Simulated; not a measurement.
EuFe2As2:

```
Eu As Fe
1.0
     0.00000    2.77730    6.02950
     2.74915    0.00000    6.02950
     2.74915    2.77730    0.00000
Eu As Fe
1 2 2
Direct
  0.00000 0.00000 0.00000
  0.63680 0.63680 0.36320
  0.36320 0.36320 0.63680
  0.25000 0.25000 0.25000
  0.75000 0.75000 0.75000
```

Base run:

```yaml
Program: an electronic-structure code
Functional: PBEsol
Potentials_or_basis: all-electron LAPW, scalar-relativistic
Cutoff: 309 eV
Density_cutoff: 1237 eV
Basis_error_allowed: 0.002 eV/atom
k_mesh: 7 × 7 × 7
Occupations: fermi-dirac, width 0.05 eV
Spin: collinear spin, ferromagnetic start
Starting_moments: "[7.0, 0.0, 0.0, 3.0, 3.0] μB"
```

Its results: pressure -10.8 GPa; net moment 8.32 μB per cell; site moments Eu +6.73; As -0.06; Fe +0.72 μB; largest force 1.041 eV/Å.

Q: After a change of settings the same cell gave: pressure 1.8 GPa; net moment 12.36 μB per cell; site moments Eu +6.79; As -0.06; Fe +2.72 μB; largest force 1.161 eV/Å. Which change was it?
A. functional from PBEsol to LDA
B. functional from PBEsol to r2SCAN
C. basis error allowed from 0.002 eV/atom to 0.001 eV/atom

A: B.

Caveats: an open f shell can end in a state above the lowest; only a ferromagnetic start was run, and an antiferromagnetic order may lie lower in energy; forces of over 1 eV/Å show positions far from the minimum, so gaps and moduli don't describe the material at rest.

Not every run made on this cell is shown here.

Wall-clock times with 5 atoms in the input: PBEsol single point, 4.5 min; LDA band structure, 7.3 min; r2SCAN band structure, 8.2 min; PBEsol band structure, 12 min. They ran on 4 threads of Intel Xeon Platinum 8488C (Sapphire Rapids) or Intel Xeon at 2.5 GHz (Skylake/Cascade Lake). The times give a sense of scale, and aren't a controlled comparison. The hosts were shared, so the times are rough. The program was a development build.
